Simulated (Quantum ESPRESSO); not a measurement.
ZrPbO3: band structure with LDA

The system is ZrPbO3.

```
CELL_PARAMETERS angstrom
4.13400 0.00000 0.00000
0.00000 2.94500 2.94850
0.00000 -2.94500 2.94850
ATOMIC_POSITIONS crystal
Pb 0.00000 0.00000 0.00000
Zr 0.50000 0.53100 0.53100
O 0.00000 0.52000 0.52000
O 0.50000 0.03800 0.51800
O 0.50000 0.51800 0.03800
```

```
Program                     : Quantum ESPRESSO 7.5
Task                        : band structure
Functional                  : LDA
Potentials or basis         : GBRV 1.5 LDA
Cutoff                      : 612 eV
Density cutoff              : 4898 eV
k mesh                      : 7 × 7 × 7
Occupations                 : fermi-dirac, width 0.05 eV
Spin                        : no spin polarisation
Form of the LDA correlation : PZ81
Mixing beta                 : 0.5
Most SCF iterations         : 120
SCF threshold               : 1e-09 Ry
```

- Pressure: -5.5 GPa
- Largest force: 0.936 eV/Å
- Band gap on the k mesh: 2.56 eV, indirect (least direct gap 2.67 eV)
- Band gap along the path: 2.28 eV, indirect (least direct gap 2.30 eV)

Forces in eV/Å, atoms in the order of the input:
```
Pb   0.000  0.000  0.132
Zr   0.000  0.000 -0.104
O    0.000  0.000  0.567
O    0.000 -0.887 -0.298
O    0.000  0.887 -0.298
```

Stress tensor (GPa, compression positive):
```
-4.22  0.00  0.00
 0.00 -6.46  0.00
 0.00  0.00 -5.85
```

Levels at the corners of the path, in eV from the valence-band top:
| point | band 20 | band 21 | band 22 | band 23 | band 24 | band 25 |
| --- | --- | --- | --- | --- | --- | --- |
| Γ | -0.44 | -0.42 | -0.41 | 3.56 | 3.56 | 3.63 |
| X | -1.53 | -0.76 | 0.00 | 4.22 | 4.32 | 4.34 |
| S | -0.46 | -0.44 | -0.07 | 2.31 | 3.68 | 4.97 |
| R | -1.64 | -0.79 | 0.00 | 4.19 | 4.30 | 4.35 |
| A | -0.03 | -0.02 | -0.02 | 5.49 | 5.52 | 5.56 |
| Z | -0.47 | -0.45 | -0.03 | 2.28 | 3.69 | 4.97 |
| Γ | -0.44 | -0.42 | -0.41 | 3.56 | 3.56 | 3.63 |
| Y | -1.53 | -0.76 | 0.00 | 4.22 | 4.32 | 4.34 |
| X1 | -1.53 | -0.76 | 0.00 | 4.22 | 4.32 | 4.34 |
| A1 | -0.03 | -0.02 | -0.02 | 5.49 | 5.52 | 5.56 |
| T | -0.03 | -0.02 | -0.02 | 5.49 | 5.52 | 5.56 |
| Y | -1.53 | -0.76 | 0.00 | 4.22 | 4.32 | 4.34 |
| Z | -0.47 | -0.45 | -0.03 | 2.28 | 3.69 | 4.97 |
| T | -0.03 | -0.02 | -0.02 | 5.49 | 5.52 | 5.56 |

Run time: 110 s on 2 MPI ranks on Intel(R) Xeon(R) Platinum 8488C (Sapphire Rapids) (shared host), peak memory 0.4 GiB a rank.

Caveat: some levels on the path didn't converge; spin-orbit coupling is left out, which as a rule narrows the gap of such compounds by several tenths of an eV; the mesh misses the band edges, which the band path finds closer together.
